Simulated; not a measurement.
# Mg$_{2}$Ge under strains and displacements

Method: DFT PBEsol, scalar-relativistic, plane waves, PAW.

Plane waves to 420 eV, a k mesh through Γ of 10×10×10 on the computed 3-atom cell and Gaussian smearing (0.05 eV); no spin polarisation.

Reference cell:

```
Mg Ge
1.0
     0.00000    3.18900    3.18900
     3.18900    0.00000    3.18900
     3.18900    3.18900    0.00000
Mg Ge
2 1
Direct
  0.25000 0.25000 0.25000
  0.75000 0.75000 0.75000
  0.00000 0.00000 0.00000
```

Each variant moves atoms of this cell by the vectors given, if any (Å), and then applies a symmetric strain (tensor components, Cartesian axes). The reference cell isn't relaxed at this level. Energies are per atom at zero smearing, counted from the lowest variant. Pressure is positive in compression.

1. strain (xx yy zz yz xz xy, %) 4.05 4.05 4.05 0.00 0.00 0.00
2. strain (xx yy zz yz xz xy, %) 4.67 4.67 4.67 0.00 0.00 0.00
3. strain (xx yy zz yz xz xy, %) -1.24 -1.26 -0.60 0.01 0.24 -2.00; moves: Mg1 (-0.075, 0.072, -0.119); Mg2 (0.118, -0.095, -0.011); Ge3 (-0.043, 0.023, 0.130)
4. strain (xx yy zz yz xz xy, %) -0.07 -0.07 -0.07 0.00 0.00 0.00

```tsv
result	ΔE (meV/atom)	P (GPa)	largest force (eV/Å)	gap on mesh (eV)
A	65.2	-5.58	0.00	0.20
B	96.8	3.19	1.44	0
C	0.0	-0.22	0.00	0.09
D	50.7	-5.08	0.00	0.18
```

(1) Which variant gave which result?

Results:

(1) A is 2, B is 3, C is 4, D is 1. The pressure falls as the cell grows: from the smallest volume to the largest the variants are 3, 4, 1, 2.

Run times: 4 timed runs behind this (PBEsol single point; inputs of 3 atoms) took 13 s to 2.5 min of wall time each, on one thread (processor not recorded). Launch command: `dft run input.yaml --threads 1 --pin off --max-ram 1331MiB --backend cpu --events-out ev --progress --plain --runs-dir out`. The program was a development build.
